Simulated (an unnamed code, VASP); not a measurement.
**Two plane-wave programs on RbCl**

File INCAR:

```
SYSTEM = RbCl
PREC = Accurate ; ENCUT = 520
EDIFF = 1E-6 ; ISMEAR = 0
SIGMA = 0.01 ; LREAL = .False.
LASPH = .True. ; NELM = 100
ALGO = Normal ; ISIF = 2
LWAVE = .False. ; LCHARG = .False.
GGA = CA ; NBANDS = 15
```

The input KPOINTS:

```
regular mesh
0
Gamma
  6 6 6
  0 0 0
```

The input POSCAR:

```
RbCl
1.0
    3.7846844813      0.0000000000      0.0000000000
    0.0000000000      3.7846844813      0.0000000000
    0.0000000000      0.0000000000      3.7846844813
Rb Cl
1 1
Direct
    0.0000000000      0.0000000000      0.0000000000
    0.5000000000      0.5000000000      0.5000000000
```

Input for the unnamed code:

```yaml
crystal:
  lattice:
    - [3.7846844813, 0.0, 0.0]
    - [0.0, 3.7846844813, 0.0]
    - [0.0, 0.0, 3.7846844813]
  atoms:
    - { symbol: Rb, position: [0.0, 0.0, 0.0] }
    - { symbol: Cl, position: [0.5, 0.5, 0.5] }
basis:
  ecutwfc: 420
kpoints:
  mp_grid: { grid: [6, 6, 6] }
hamiltonian:
  xc: lda
scf:
  occupations: { method: gaussian, width: 0.01 }
  n_extra_bands: 12
output:
  eigenvalues: true
  optics: { e_range: [0, 14], sigma: 0.1, nscf_kmesh: { grid: [10, 10, 10] } }
checkpoint:
  read: start.run
  write: ck
  compress: false
  write_wavefunctions: false
  write_every: 100000
```

Alike in both runs: task single point; functional LDA; k mesh 6 × 6 × 6; occupations gaussian, width 0.01 eV; no spin polarisation.

|  | VASP | unnamed code |
| --- | --- | --- |
| version | VASP 6.6.1 | unnamed code |
| potentials or method | VASP PAW LDA potentials, release 64 (Rb_sv, Cl) | scalar-relativistic, plane waves, PAW |
| plane-wave cutoff (eV) | 520 | 420 |
| valence electrons in the cell | 16 | 16 |

```csv
,VASP,unnamed code,unnamed code less VASP
gap on the k mesh at the Fermi level (eV),5.12,5.10,-0.013
least direct gap on the mesh (eV),5.19,5.18,-0.014
```

A k mesh can miss the band edges. LDA gaps usually lie below the measured ones, often by a third to a half.
